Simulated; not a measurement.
# ZrO2: core levels

Where do the core levels of ZrO2 lie? The cell is a structure deposited in the COD. Planned: a relaxation, then the dielectric response, then core holes.

Program: an electronic-structure code. Level of theory: DFT, PBE, plane-wave PAW, default files, scalar-relativistic. These are calculated values, not measurements.

## 1. Starting point

Symmetry: Pca2_1, No. 29, orthorhombic system. Conventional cell: a = 5.260 Å, b = 5.068 Å, c = 5.077 Å, α = 90.00°, β = 90.00°, γ = 90.00°. Zr (site symmetry 1) is surrounded by 7 O at 2.05 to 2.26 Å. O (site symmetry 1) is surrounded by 3 Zr at 2.05 to 2.15 Å. O (site symmetry 1) is surrounded by 4 Zr at 2.11 to 2.26 Å.

Coordinates:

```
CELL_PARAMETERS angstrom
5.26000 0.00000 0.00000
0.00000 5.06800 0.00000
0.00000 0.00000 5.07700
ATOMIC_POSITIONS crystal
Zr 0.97000 0.73300 0.75000
Zr 0.03000 0.26700 0.25000
Zr 0.47000 0.26700 0.75000
Zr 0.53000 0.73300 0.25000
O 0.63900 0.93200 0.89400
O 0.36100 0.06800 0.39400
O 0.13900 0.06800 0.89400
O 0.86100 0.93200 0.39400
O 0.77100 0.46300 0.00000
O 0.22900 0.53700 0.50000
O 0.27100 0.53700 0.00000
O 0.72900 0.46300 0.50000
```

## 2. Relaxation of the positions

Contents of input.yaml:

```yaml
crystal:
  lattice:
    - [5.26, 0.0, 0.0]
    - [0.0, 5.068, 0.0]
    - [0.0, 0.0, 5.077]
  atoms:
    - { symbol: Zr, position: [0.97, 0.733, 0.75] }
    - { symbol: Zr, position: [0.03, 0.267, 0.25] }
    - { symbol: Zr, position: [0.47, 0.267, 0.75] }
    - { symbol: Zr, position: [0.53, 0.733, 0.25] }
    - { symbol: O, position: [0.639, 0.932, 0.894] }
    - { symbol: O, position: [0.361, 0.068, 0.394] }
    - { symbol: O, position: [0.139, 0.068, 0.894] }
    - { symbol: O, position: [0.861, 0.932, 0.394] }
    - { symbol: O, position: [0.771, 0.463, 0.0] }
    - { symbol: O, position: [0.229, 0.537, 0.5] }
    - { symbol: O, position: [0.271, 0.537, 0.0] }
    - { symbol: O, position: [0.729, 0.463, 0.5] }
kpoints:
  mp_grid: { grid: [4, 4, 4] }
scf:
  occupations: { method: fermi_dirac, width: 0.02 }
hamiltonian:
  xc: pbe
  pseudopotentials: { kind: paw }
output:
  forces: true
  stress: true
  populations: true
  efg:
    quadrupole_moments_barn: { Zr: -0.176, O: -0.02558 }
    contact_densities: true
relax:
  f_tol: 0.02
  max_steps: 60
```

On the command line:

```bash
dft run input.yaml --threads 1 --pin off --max-ram 3072MiB --backend cpu --events-out ev --progress --plain --runs-dir out
```

Log:

```text
Warning: output.stress: scf.convergence.dr2_threshold = 1e-7 eV (the SCF's general default) is looser than the 1.2e-9 eV advised for a printed stress (1e-10 eV for each atom of the cell: 12). What an SCF threshold leaves in a stress goes as its square root, and in the free energy as the threshold itself, and one threshold admits the most on a small cell: of the crystals measured, under no hybrid functional and no lock of the moments, on runs that ended without the residual-converged pass, on stresses that held no estimate of that error, the worst erred by over 100 MPa in a component at 1e-7 eV an atom and by under 5 at 1e-10. Every solve of this run answers to scf.convergence.dr2_threshold, and the tensor of one is reported: a single SCF on the reported geometry and on this run's grids (its basis.xc_grid and basis.ecutrho_ratio typed), with scf.convergence.dr2_threshold at 1.2e-9 eV or tighter, prints it and tightens no other solve. Else set scf.convergence.dr2_threshold to 1.2e-9 eV or tighter. The threshold is an SCF's pass mark: one that does not reach it within its budget of iterations ends unconverged, or closes short of it on a stop that the run arms, and scf.convergence.dr2_threshold's page says what that costs each kind of run
Warning: RAYON_NUM_THREADS=1 ignored (pool sized by the plan → 1); use --threads N
Zr: output.efg is read without spin–orbit coupling, which moves field gradients at and beside such atoms by some per cent and up to a factor of two; PAW files take it under magnetization.noncollinear and magnetization.spin_orbit
Engine: dft, aarch64-unknown-linux-gnu
Pseudopotentials: kind: paw
Pseudopotential: Zr, paw, valence charge 12, recommended cutoff 420 eV (normal), Zr.paw
Pseudopotential: O, paw, valence charge 6, recommended cutoff 420 eV (normal), O.paw
Functional definition: PBE
  parameter kappa = 0.804
  parameter beta = 0.06672455060314922
  exchange = pbe_x(kappa = kappa, mu = beta*pi^2/3)
  correlation = pbe_c(beta = beta)
Crystal: 12 atoms, lattice volume = 135.341 Å³
Basis set: ecut = 420 eV, 2629 PW (Γ), exchange–correlation on 72×72×72 points (8 copies of the dense FFT grid, shifted against one another)
Bands: 60, of which v1, the nominal top of the filled ones, is band 48 counted from 1 (47 counted from 0)
Symmetry: 4 space group operations
Space group: Pca21 (ITA 29), of the structure as read, at distance tolerance 5.1e-5 Å
k-points: 27 of 64 (time reversal used)
Non-local potential: Zr, projectors of the file, l = 0: 3, l = 1: 2, l = 2: 2, l = 3: 2
Non-local potential: O, projectors of the file, l = 0: 2, l = 1: 2, l = 2: 1
PAW form: soft (Blöchl's): semilocal exchange-correlation on the pseudo side does not see the compensation charge
PAW one-centre angular grid: Zr, 590 points (default); XC on 64 Gauss nodes
PAW one-centre angular grid: O, 110 points (default); XC on 64 Gauss nodes
Initial density: superposition of atomic densities (neutral atoms: chi_scale 0, normalization atom), corrected by the library's trained network
Initial wavefunctions: pseudopotential atomic-orbital guess
Functional: x = pbe(κ = 0.804, μ = 0.2195149727645171), c = pbe(β = 0.06672455060314922)
SCF iter   1: F=—  HF=-21295.763866 eV  |F-HF|=—  |Δ(HF+E_count)|=         —  Δρ=4.30e-3  dr2=2.09e-2  ethr=1.77e-3  ⟨swp⟩=5.4  Hψ=6034  notcnv=0  defer=1
preconditioner: auto → Resta (q_TF=auto, 2.577 Å⁻¹)  ε∞=4.2  [insulator: Δε(μ)=3.931 eV  Ē_g=16.701 eV  σ=0.020 eV  W_gap=1.00  n_scr=32 (ndim 8)  ℏωp=29.9 eV  f_vac=0.004  D(μ)=0.00/eV (n_scr^D=0)  ε∞_Penn≈4.2]
SCF iter   2: F=—  HF=-21295.760816 eV  |F-HF|=—  |Δ(HF+E_count)|=   3.05e-3  Δρ=2.24e-3  dr2=2.47e-3  ethr=2.18e-5  ⟨swp⟩=2.0  Hψ=3278  notcnv=0  defer=148
SCF iter   3: F=—  HF=-21295.760922 eV  |F-HF|=—  |Δ(HF+E_count)|=   1.06e-4  Δρ=1.07e-3  dr2=7.89e-4  ethr=2.58e-6  ⟨swp⟩=2.1  Hψ=2236  notcnv=0  defer=148
SCF iter   4: F=—  HF=-21295.761174 eV  |F-HF|=—  |Δ(HF+E_count)|=   2.52e-4  Δρ=4.79e-4  dr2=1.58e-4  ethr=8.22e-7  ⟨swp⟩=2.0  Hψ=2478  notcnv=0  defer=148
SCF iter   5: F=—  HF=-21295.761224 eV  |F-HF|=—  |Δ(HF+E_count)|=   4.97e-5  Δρ=1.01e-4  dr2=8.07e-6  ethr=1.65e-7  ⟨swp⟩=2.0  Hψ=2121  notcnv=0  defer=148
SCF iter   6: F=-21295.761226 eV  HF=-21295.761226 eV  |F-HF|=2.51e-7  |Δ(HF+E_count)|=   2.49e-6  Δρ=2.07e-5  dr2=4.28e-7  ethr=8.41e-9  ⟨swp⟩=4.0  Hψ=4512  notcnv=0
SCF 1 converged in 6 iterations: F = -21295.761226 eV  dr2 = 4.28e-7
relax step   1: F+E_penalty+E_count = -21295.76122603 eV  Δ(F+E_penalty+E_count) = +0.000e0 eV  max|allowed force component| = 1.909e-1 eV/Å  Δτ_max = 0.0000 Å  (6 SCF iters, dr2 threshold 1.00e-5 eV, accepted)
Initial density: handed on by an earlier stage of this run
Initial wavefunctions: those handed on with the density
iter 1 solved again at ethr=3.09e-6 eV; its pass at ethr=3.10e-3 eV (dr2=2.97e-3 eV) is discarded
SCF iter   1: F=—  HF=-21295.774643 eV  |F-HF|=—  |Δ(HF+E_count)|=         —  Δρ=2.17e-3  dr2=3.12e-3  ethr=3.09e-6  ⟨swp⟩=2.0  Hψ=4712  notcnv=0  defer=152
preconditioner: auto → Resta (q_TF=auto, 2.577 Å⁻¹)  ε∞=4.2  [insulator: Δε(μ)=3.925 eV  Ē_g=16.700 eV  σ=0.020 eV  W_gap=1.00  n_scr=32 (ndim 8)  ℏωp=29.9 eV  f_vac=0.002  D(μ)=0.00/eV (n_scr^D=0)  ε∞_Penn≈4.2]
SCF iter   2: F=—  HF=-21295.774343 eV  |F-HF|=—  |Δ(HF+E_count)|=   3.00e-4  Δρ=1.16e-3  dr2=9.69e-4  ethr=3.09e-6  ⟨swp⟩=2.1  Hψ=2368  notcnv=0  defer=152
SCF iter   3: F=—  HF=-21295.774283 eV  |F-HF|=—  |Δ(HF+E_count)|=   6.03e-5  Δρ=5.55e-4  dr2=3.21e-4  ethr=1.01e-6  ⟨swp⟩=2.0  Hψ=2159  notcnv=0  defer=152
SCF iter   4: F=—  HF=-21295.774224 eV  |F-HF|=—  |Δ(HF+E_count)|=   5.89e-5  Δρ=8.68e-5  dr2=8.90e-6  ethr=3.34e-7  ⟨swp⟩=2.0  Hψ=2326  notcnv=0  defer=152
SCF iter   5: F=-21295.774226 eV  HF=-21295.774226 eV  |F-HF|=4.92e-7  |Δ(HF+E_count)|=   2.40e-6  Δρ=3.49e-5  dr2=1.28e-6  ethr=2.37e-9  ⟨swp⟩=4.0  Hψ=4988  notcnv=0
SCF 2 converged in 5 iterations: F = -21295.774226 eV  dr2 = 1.28e-6
relax step   2: F+E_penalty+E_count = -21295.77422598 eV  Δ(F+E_penalty+E_count) = -1.300e-2 eV  max|allowed force component| = 9.219e-2 eV/Å  Δτ_max = 0.0229 Å  (5 SCF iters, dr2 threshold 2.28e-6 eV, accepted)
SCF iter   1: F=—  HF=-21295.778455 eV  |F-HF|=—  |Δ(HF+E_count)|=         —  Δρ=9.60e-4  dr2=7.67e-4  ethr=6.90e-6  ⟨swp⟩=2.6  Hψ=3141  notcnv=0  defer=152
preconditioner: auto → Resta (q_TF=auto, 2.577 Å⁻¹)  ε∞=4.2  [insulator: Δε(μ)=3.935 eV  Ē_g=16.704 eV  σ=0.020 eV  W_gap=1.00  n_scr=32 (ndim 8)  ℏωp=29.9 eV  f_vac=0.001  D(μ)=0.00/eV (n_scr^D=0)  ε∞_Penn≈4.2]
SCF iter   2: F=—  HF=-21295.778351 eV  |F-HF|=—  |Δ(HF+E_count)|=   1.04e-4  Δρ=5.22e-4  dr2=2.33e-4  ethr=7.99e-7  ⟨swp⟩=1.0  Hψ=1863  notcnv=0  defer=152
SCF iter   3: F=—  HF=-21295.778305 eV  |F-HF|=—  |Δ(HF+E_count)|=   4.61e-5  Δρ=2.07e-4  dr2=4.76e-5  ethr=2.43e-7  ⟨swp⟩=2.0  Hψ=2224  notcnv=0  defer=152
SCF iter   4: F=—  HF=-21295.778297 eV  |F-HF|=—  |Δ(HF+E_count)|=   8.17e-6  Δρ=4.90e-5  dr2=2.05e-6  ethr=4.95e-8  ⟨swp⟩=2.0  Hψ=2224  notcnv=0  defer=152
SCF iter   5: F=-21295.778297 eV  HF=-21295.778297 eV  |F-HF|=2.51e-8  |Δ(HF+E_count)|=   6.29e-7  Δρ=9.30e-6  dr2=9.65e-8  ethr=5.53e-10  ⟨swp⟩=4.0  Hψ=5024  notcnv=0
SCF 3 converged in 5 iterations: F = -21295.778297 eV  dr2 = 9.65e-8
relax step   3: F+E_penalty+E_count = -21295.77829740 eV  Δ(F+E_penalty+E_count) = -4.071e-3 eV  max|allowed force component| = 5.329e-2 eV/Å  Δτ_max = 0.0097 Å  (5 SCF iters, dr2 threshold 5.31e-7 eV, accepted)
[... 7 lines left out ...]
relax step   4: F+E_penalty+E_count = -21295.78020861 eV  Δ(F+E_penalty+E_count) = -1.911e-3 eV  max|allowed force component| = 8.821e-2 eV/Å  Δτ_max = 0.0224 Å  (5 SCF iters, dr2 threshold 6.63e-7 eV, accepted)
[... 6 lines left out ...]
relax step   5: F+E_penalty+E_count = -21295.78087432 eV  Δ(F+E_penalty+E_count) = -6.657e-4 eV  max|allowed force component| = 9.519e-3 eV/Å  Δτ_max = 0.0038 Å  (4 SCF iters, dr2 threshold 2.60e-6 eV, accepted)
iter 1 solved again at ethr=5.00e-10 eV; its pass at ethr=3.10e-3 eV (dr2=4.80e-7 eV) is discarded
SCF iter   1: F=—  HF=-21295.780839 eV  |F-HF|=—  |Δ(HF+E_count)|=         —  Δρ=2.23e-5  dr2=4.80e-7  ethr=5.00e-10  ⟨swp⟩=1.0  Hψ=3942  notcnv=0  defer=146
preconditioner: auto → Resta (q_TF=auto, 2.577 Å⁻¹)  ε∞=4.2  [insulator: Δε(μ)=3.906 eV  Ē_g=16.700 eV  σ=0.020 eV  W_gap=1.00  n_scr=32 (ndim 8)  ℏωp=29.9 eV  f_vac=0.000  D(μ)=0.00/eV (n_scr^D=0)  ε∞_Penn≈4.2]
SCF iter   2: F=—  HF=-21295.780874 eV  |F-HF|=—  |Δ(HF+E_count)|=   3.49e-5  Δρ=1.29e-5  dr2=1.63e-7  ethr=5.00e-10  ⟨swp⟩=2.0  Hψ=2452  notcnv=0  defer=146
SCF iter   3: F=-21295.780874 eV  HF=-21295.780874 eV  |F-HF|=5.95e-8  |Δ(HF+E_count)|=   1.14e-7  Δρ=8.08e-6  dr2=8.48e-8  ethr=1.04e-10  ⟨swp⟩=4.0  Hψ=4930  notcnv=0
SCF 6 converged in 3 iterations: F = -21295.780874 eV  dr2 = 8.48e-8
relax step   6: F+E_penalty+E_count = -21295.78087441 eV  Δ(F+E_penalty+E_count) = -8.404e-8 eV  max|allowed force component| = 9.327e-3 eV/Å  Δτ_max = 0.0000 Å  (3 SCF iters, accepted)
NSCF: frozen V_eff on 27 k-points
the band table was solved once a step of the walk had ended and its energy, with any forces and stress, was formed, with the checks that follow a solve (7414 applications of the Hamiltonian). They found nothing against the state; the energy, forces and stress were not computed again (output.eigenvalues in the input reference)
SCF converged after 3 iterations
Free energy (F): -21295.780874 eV
Harris-Foulkes:  -21295.780874 eV  (|F-HF|=5.95e-8)
Internal energy: -21295.780874 eV  (E = F + TS)
E sigma→0 (E₀):  -21295.780874 eV
Fermi energy:    13.200678 eV
--- Per-component energies (eV) ---
  E_band       = -295.649753
  E_kinetic    = 2752.663786
  E_local      = -4720.514488  (includes V_loc(G=0)·N_el)
  E_nonlocal   = 685.926162
  E_hartree    = 1559.124046
  E_xc         = -1247.899535
  E_vxc        = -1531.326716  (∫ρ·V_xc dr)
  E_paw        = -13076.095275  (= ΣΔE_a)
  E_vpaw       = -600.665995  (= ΣTr[D̂ρ^β])
  E_aug_tail   = 0.019897  (compensation charges beyond the density's cutoff)
  E_ewald      = -7249.005468
  E_smearing   = -0.000000  (= −TS)
  E_closure    = -0.000000  (closes the sum)
  Σ components = -21295.780874   (vs F -21295.780874, Δ=0.00e0)
--- Forces (eV/Å), atoms counted from 1 ---
  atom   1  Zr     0.00337016    -0.00932712    -0.00408032
  atom   2  Zr    -0.00337016     0.00932712    -0.00408032
  atom   3  Zr     0.00337016     0.00932712    -0.00408032
  atom   4  Zr    -0.00337016    -0.00932712    -0.00408032
  atom   5  O     -0.00358929    -0.00141007     0.00453079
  atom   6  O      0.00358929     0.00141007     0.00453079
  atom   7  O     -0.00358929     0.00141007     0.00453079
  atom   8  O      0.00358929    -0.00141007     0.00453079
  atom   9  O      0.00202042    -0.00213763    -0.00045256
  atom  10  O     -0.00202042     0.00213763    -0.00045256
  atom  11  O      0.00202042     0.00213763    -0.00045256
  atom  12  O     -0.00202042    -0.00213763    -0.00045256
  max |Σ_I F_I| component: 8.36e-6 eV/Å
--- Stress (GPa, compression-positive) ---
        5.955678       0.000000       0.000000
        0.000000       5.061952       0.000000
        0.000000       0.000000       5.591578
  P = ⅓ Tr σ = 5.5364 GPa (55.364 kbar)
--- PAW observables at the nuclei: V_zz in 10²¹ V/m², potentials from the cell's mean, atoms counted from 1 ---
  atom   1  Zr V_zz =    +4.420242   η = 0.8241   by run symmetry: allowed   C_q = -18.8111 MHz
            electrostatic potential = -5926.176250 V   contact ρ = 490528.067044 e/Å³
  atom   2  Zr V_zz =    +4.420242   η = 0.8241   by run symmetry: allowed   C_q = -18.8111 MHz
            electrostatic potential = -5926.176250 V   contact ρ = 490528.067044 e/Å³
  atom   3  Zr V_zz =    +4.420242   η = 0.8241   by run symmetry: allowed   C_q = -18.8111 MHz
            electrostatic potential = -5926.176250 V   contact ρ = 490528.067044 e/Å³
  atom   4  Zr V_zz =    +4.420242   η = 0.8241   by run symmetry: allowed   C_q = -18.8111 MHz
            electrostatic potential = -5926.176250 V   contact ρ = 490528.067044 e/Å³
  atom   5  O  V_zz =    -2.530866   η = 0.6501   by run symmetry: allowed   C_q = +1.5654 MHz
            electrostatic potential = -628.626231 V   contact ρ = 2156.842649 e/Å³
  atom   6  O  V_zz =    -2.530866   η = 0.6501   by run symmetry: allowed   C_q = +1.5654 MHz
            electrostatic potential = -628.626231 V   contact ρ = 2156.842649 e/Å³
  atom   7  O  V_zz =    -2.530866   η = 0.6501   by run symmetry: allowed   C_q = +1.5654 MHz
            electrostatic potential = -628.626231 V   contact ρ = 2156.842649 e/Å³
  atom   8  O  V_zz =    -2.530866   η = 0.6501   by run symmetry: allowed   C_q = +1.5654 MHz
            electrostatic potential = -628.626231 V   contact ρ = 2156.842649 e/Å³
  atom   9  O  V_zz =    +2.085882   η = 0.2308   by run symmetry: allowed   C_q = -1.2902 MHz
            electrostatic potential = -628.216979 V   contact ρ = 2156.500837 e/Å³
  atom  10  O  V_zz =    +2.085882   η = 0.2308   by run symmetry: allowed   C_q = -1.2902 MHz
            electrostatic potential = -628.216979 V   contact ρ = 2156.500837 e/Å³
  atom  11  O  V_zz =    +2.085882   η = 0.2308   by run symmetry: allowed   C_q = -1.2902 MHz
            electrostatic potential = -628.216979 V   contact ρ = 2156.500837 e/Å³
  atom  12  O  V_zz =    +2.085882   η = 0.2308   by run symmetry: allowed   C_q = -1.2902 MHz
            electrostatic potential = -628.216979 V   contact ρ = 2156.500837 e/Å³
--- Band table (eV; the first three rows and the last of 27) ---
  k-point 0: bands = ["-36.3255", "-36.2633", "-36.2625", "-36.2585", "-14.9365", "-14.9314", "-14.9149", "-14.5062", "-14.4196", "-14.4013", "-14.3982", "-14.3636", "-14.3426", "-14.2198", "-14.1973", "-14.1868", "-6.4814", "-5.3970", "-5.2191", "-5.1957", "-4.4905", "-4.4814", "-4.3923", "-4.2059", "6.0741", "6.2089", "6.2937", "6.6821", "6.8922", "6.9193", "8.2652", "8.3074", "8.3337", "8.4733", "8.8343", "8.9478", "9.1849", "9.3239", "9.3839", "9.7444", "9.7747", "10.0739", "10.2390", "10.3314", "10.4980", "10.9923", "11.1427", "11.2500", "15.6906", "15.7025", "15.8886", "16.2080", "16.2706", "16.5854", "16.6877", "17.0161", "17.1782", "17.5188", "17.7482", "17.8037"]
  k-point 1: bands = ["-36.3157", "-36.2684", "-36.2631", "-36.2625", "-14.8683", "-14.8656", "-14.8489", "-14.5804", "-14.4704", "-14.4078", "-14.4061", "-14.3728", "-14.3125", "-14.2728", "-14.2439", "-14.2207", "-6.2156", "-5.3557", "-5.2295", "-5.1785", "-4.6446", "-4.4772", "-4.4090", "-4.3169", "6.1988", "6.3363", "6.6430", "6.8201", "7.0334", "7.4198", "7.8953", "7.9162", "8.2148", "8.4726", "8.5331", "9.0233", "9.0887", "9.1444", "9.2348", "9.6499", "9.8059", "9.9520", "10.2096", "10.4017", "10.5059", "10.9310", "11.0572", "11.1110", "15.3929", "15.7225", "15.8136", "16.1076", "16.4511", "16.6928", "16.7003", "16.7334", "17.4884", "17.7985", "17.8276", "17.8457"]
  k-point 2: bands = ["-36.2921", "-36.2921", "-36.2628", "-36.2628", "-14.7361", "-14.7361", "-14.7302", "-14.7302", "-14.5471", "-14.5471", "-14.3873", "-14.3873", "-14.2907", "-14.2907", "-14.2696", "-14.2696", "-5.6007", "-5.6007", "-5.2766", "-5.2766", "-4.5727", "-4.5727", "-4.4455", "-4.4455", "6.4508", "6.4508", "7.3140", "7.3140", "7.3166", "7.3166", "7.6828", "7.6828", "7.9265", "7.9265", "8.8306", "8.8306", "8.8310", "8.8310", "9.2966", "9.2966", "9.6428", "9.6428", "10.3981", "10.3981", "10.8855", "10.8855", "10.9878", "10.9878", "15.3202", "15.3202", "15.8528", "15.8528", "16.7450", "16.7450", "16.7591", "16.7591", "17.7918", "17.7918", "17.8758", "17.8758"]
  k-point 26: bands = ["-36.2773", "-36.2773", "-36.2773", "-36.2773", "-14.9099", "-14.9099", "-14.9099", "-14.9099", "-14.3026", "-14.3026", "-14.3026", "-14.3026", "-14.2540", "-14.2540", "-14.2540", "-14.2540", "-5.5964", "-5.5964", "-5.5964", "-5.5964", "-4.3571", "-4.3571", "-4.3571", "-4.3571", "7.1658", "7.1658", "7.1658", "7.1658", "7.4296", "7.4296", "7.4296", "7.4296", "8.5332", "8.5332", "8.5332", "8.5332", "9.2333", "9.2333", "9.2333", "9.2333", "9.8319", "9.8319", "9.8319", "9.8319", "10.4331", "10.4331", "10.4331", "10.4331", "15.3921", "15.3921", "15.3921", "15.3921", "16.3921", "16.3921", "16.3921", "16.3921", "17.4013", "17.4013", "17.4013", "17.4013"]
--- Relaxed structure (6 steps of the walk, 6 accepted, 0 SCFs on fresh bases) ---
  F+E_penalty+E_count = -21295.78087441 eV   max|allowed force component| = 9.327e-3 eV/Å
  atoms:
    - { symbol: Zr, position: [0.9689847542142936, 0.7329413382300327, 0.7535306186682211] }
    - { symbol: Zr, position: [0.03101524578570643, 0.2670586617699672, 0.25353061866822124] }
    - { symbol: Zr, position: [0.46898475421429353, 0.2670586617699672, 0.7535306186682211] }
    - { symbol: Zr, position: [0.5310152457857064, 0.7329413382300327, 0.25353061866822124] }
    - { symbol: O, position: [0.6314843328177849, 0.9287076899425173, 0.8894102066284028] }
    - { symbol: O, position: [0.36851566718221485, 0.07129231005748259, 0.3894102066284029] }
    - { symbol: O, position: [0.13148433281778513, 0.07129231005748259, 0.8894102066284028] }
    - { symbol: O, position: [0.8685156671822148, 0.9287076899425173, 0.3894102066284029] }
    - { symbol: O, position: [0.7671721581145753, 0.4609681255406773, 0.001059174703375808] }
    - { symbol: O, position: [0.23282784188542474, 0.5390318744593225, 0.5010591747033757] }
    - { symbol: O, position: [0.26717215811457523, 0.5390318744593225, 0.001059174703375808] }
    - { symbol: O, position: [0.7328278418854247, 0.4609681255406773, 0.5010591747033757] }
--- Löwdin populations: 12 sites ---
  site symbol       q [e]
     0     Zr     10.5587
     1     Zr     10.5587
     2     Zr     10.5587
     3     Zr     10.5587
     4      O      6.6705
     5      O      6.6705
     6      O      6.6705
     7      O      6.6705
     8      O      6.6707
     9      O      6.6707
    10      O      6.6707
    11      O      6.6707
  spilling = 0.004169 (of n_electrons = 96.000000)
```

Run time: 85 s. Hardware: 1 thread of Arm Neoverse V1, shared host; peak memory 0.51 GiB.

Step by step:

| step | energy change (eV) | largest force component (eV/Å) |
| --- | --- | --- |
| 1 | 0.0000 | 0.191 |
| 2 | -0.0130 | 0.092 |
| 3 | -0.0171 | 0.053 |
| 4 | -0.0190 | 0.088 |
| 5 | -0.0196 | 0.010 |
| 6 | -0.0196 | 0.009 |

Atom 5 and its like (O) moved farthest, 0.049 Å; the mean move was 0.030 Å.

State: gap on the mesh 3.91 eV, largest force 0.011 eV/Å, pressure 5.5 GPa.

Like atoms gathered into sites:

| site | atoms | first shell | V_zz (10²¹ V/m²) | η | C_Q (MHz) |
| --- | --- | --- | --- | --- | --- |
| Zr | 1, 2, 3, 4 | 7 O at 2.04–2.26 Å | 4.42 | 0.82 | -18.8 (⁹¹Zr) |
| O5 | 5, 6, 7, 8 | 3 Zr at 2.04–2.16 Å; also 1 Zr at 3.28 Å | -2.53 | 0.65 | 1.57 (¹⁷O) |
| O9 | 9, 10, 11, 12 | 4 Zr at 2.13–2.26 Å | 2.09 | 0.23 | -1.29 (¹⁷O) |

V_zz is the principal component of the electric field gradient with the largest magnitude, η = (V_xx − V_yy)/V_zz and C_Q = eQV_zz/h. Quadrupole moments are those of Pyykkö's year-2017 table.

Direction of the V_zz axis (Cartesian unit vector):

| site | atom | x | y | z |
| --- | --- | --- | --- | --- |
| Zr | 1 | 0.14 | -0.25 | 0.96 |
| O5 | 5 | 0.68 | 0.69 | 0.23 |
| O9 | 9 | 0.66 | 0.72 | 0.22 |

[end of part 1 of 2]
